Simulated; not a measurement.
Runs of the program on BaRuO3. It takes space group Pm-3m (No. 221, cubic). The conventional cell has a = 4.064 Å, b = 4.064 Å, c = 4.064 Å, α = 90.00°, β = 90.00°, γ = 90.00°. Ba (site symmetry m-3m) has 12 O at 2.87 Å as nearest neighbours. Ru (site symmetry m-3m) has 6 O at 2.03 Å as nearest neighbours. O (site symmetry 4/mmm) has 2 Ru at 2.03 Å as nearest neighbours. The cell is a database's computed one.

| task | level | spin | cell | cutoff (eV) | points for each segment of the path | gap on the mesh (eV) | pressure (GPa) | relaxed volume (Å³/atom) |
| --- | --- | --- | --- | --- | --- | --- | --- | --- |
| band structure | PBEsol | SOC, no magnetisation | as given | 420 | 14 | none | (b) | - |
| relaxation of cell and atoms | PBEsol | off | relaxed | 420 | - | none | 0.0 | (a) |
| relaxation of cell and atoms | r2SCAN | off | relaxed | 500 | - | none | 0.0 | 12.79 |
| band structure | PBEsol | off | as given | 420 | 14 | none | -11.0 | - |
| relaxation of cell and atoms | LDA | off | relaxed | 420 | - | none | 0.0 | 12.18 |

Alike in all rows: potentials or basis built-in PAW; k mesh 7 × 7 × 7; smearing fermi-dirac 0.05 eV.

Task: Fill in the values left out.

Result: (a) 12.52; (b) -10.8.

Caveats: the PAW data sets come from PBE, with cores solved anew for the run's functional, which leaves a small shift of forces and pressure; the plane-wave basis is chosen anew once the cell has moved, so the energies of steps on either side of that aren't comparable (some runs); spin-orbit coupling is left out, which moves the levels of the heavy elements (some runs).

A k mesh can miss the band edges, and rows without SOC leave out spin-orbit coupling on Ba, Ru.

A gap of «none» marks a metal or a gap under the smearing width.

Wall-clock times with 5 atoms in the input: PBEsol band structure, 13 s; PBEsol cell relaxation, 24 s; LDA cell relaxation, 24 s; r2SCAN cell relaxation, 29 s; PBEsol band structure with spin-orbit coupling, 67 s. They ran on one thread of Intel Xeon at 2.3 GHz. Launch command: `dft run input.yaml --threads 1 --pin off --max-ram 3584MiB --backend cpu --events-out ev --progress --plain --runs-dir out`. This isn't a like-for-like benchmark. The hosts were shared, so the times are rough. The program was a development build.
